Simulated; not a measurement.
# Fe under changes of volume

One of the cells (12.415 Å³/atom); the others are scaled copies at fixed shape and fractional positions:

```
CELL_PARAMETERS angstrom
2.43137 0.00000 0.00000
1.20921 2.37429 0.00000
0.00731 -0.00016 4.30139
ATOMIC_POSITIONS crystal
Fe 0.13700 0.22948 0.25000
Fe 0.86300 0.77052 0.75000
```

This isn't the form of Fe at room conditions, which is bcc.

- Program: an electronic-structure code
- Functional: LDA
- Potentials or basis: built-in PAW
- Cutoff: 420 eV (not typed: the program's choice for these potentials)
- k mesh: 12 × 11 × 6
- Occupations: fermi-dirac, width 0.05 eV
- Spin: collinear spin, ferromagnetic start
- Starting moments: [3.0, 3.0] μB

```csv
volume (Å³/atom),energy over the lowest point (meV/atom),pressure (GPa),moment (μB per cell),largest force (eV/Å)
11.685,0.00,-15.6,4.65,0.090
11.929,25.28,-18.0,4.77,0.087
12.172,54.07,-20.2,4.87,0.084
12.415,86.19,-22.1,4.95,0.081
12.659,121.22,-23.8,5.04,0.078
12.902,?,?,?,?
```

Task: What does the run at 12.902 Å³/atom give?

Result: Energy over the lowest point 158.50 meV/atom; pressure -25.2 GPa; moment 5.13 μB per cell; largest force 0.075 eV/Å.

Worked out: A Birch-Murnaghan fit of order 3 (a polynomial in V^(-2/3)) to the other rows has no minimum within the range. It gives 158.63 meV/atom at 12.902 Å³/atom, against the run's 158.50, and -dE/dV = -25.4 GPa, against -25.2. A parabola through the other rows of the moment, of slope 0.254 μB per Å³/atom there, extrapolates to 5.10 μB, against the run's 5.13.

Energies are extrapolated to zero smearing.

Caveats: the PAW data sets come from PBE, with cores solved anew for the run's functional, which leaves a small shift of forces and pressure.

Time and hardware: 6 timed runs behind this (LDA single point; inputs of 2 atoms) needed 35 to 46 s of wall time each (median 38 s), on 2 threads of Intel Xeon at 2.5 GHz (Skylake/Cascade Lake). Launch command: `dft run input.yaml --threads 2 --pin off --max-ram 5632MiB --backend cpu --events-out ev --progress --plain --runs-dir out`. The hosts were shared with other jobs. The program was a development build.
